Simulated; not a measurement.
The system is ZrS2.

```
Zr S
1.0
     3.69138    0.00000    0.00000
    -1.84569    3.19683    0.00000
     0.00000    0.00000    6.04108
Zr S
1 2
Direct
  0.00342 0.00448 0.98545
  0.32997 0.66801 0.23353
  0.66976 0.33592 0.75217
```

The cell is a database's computed one.

The cell isn't the ideal one: atoms moved at random, drawn with an rms of 0.1 Å.

```yaml
Program: an electronic-structure code
Task: relaxation of the atoms
Functional: PBE
Dispersion: D3(BJ)+ATM
Potentials_or_basis: JTH PAW LDA
Cutoff: 500 eV
Density_cutoff: 2500 eV
k_mesh: 6 × 6 × 4
Occupations: gaussian, width 0.15 eV
Spin: no spin polarisation
```

At the start: volume 23.76 Å³/atom.

Where does the relaxation end?

Over 4 steps the energy falls by 5.3 meV/atom; space group P-3m1 (No. 164, to 0.05 Å).

Step by step:
```tsv
step	energy change (eV)	largest force (eV/Å)
1	0.0000	0.6023
2	-0.0071	0.3980
3	-0.0160	0.0094
4	-0.0160	0.0098
```

Final structure:
```yaml
crystal:
  lattice:
    - [3.69138, 0.00000, 0.00000]
    - [-1.84569, 3.19683, 0.00000]
    - [0.00000, 0.00000, 6.04108]
  atoms:
    - { symbol: Zr, position: [0.00164, 0.00330, 0.99043] }
    - { symbol: S, position: [0.33410, 0.66921, 0.22899] }
    - { symbol: S, position: [0.66740, 0.33590, 0.75174] }
```

Caveat: the PAW data sets were made with another functional, which shifts forces and pressure a little; the cutoff lies under the one recommended for these potentials; the thresholds are loose for stress.

Cost: the run behind this (3 atoms in its input) took 28 s on 2 threads of Arm Neoverse V2. The host was shared, and the program was a development build.
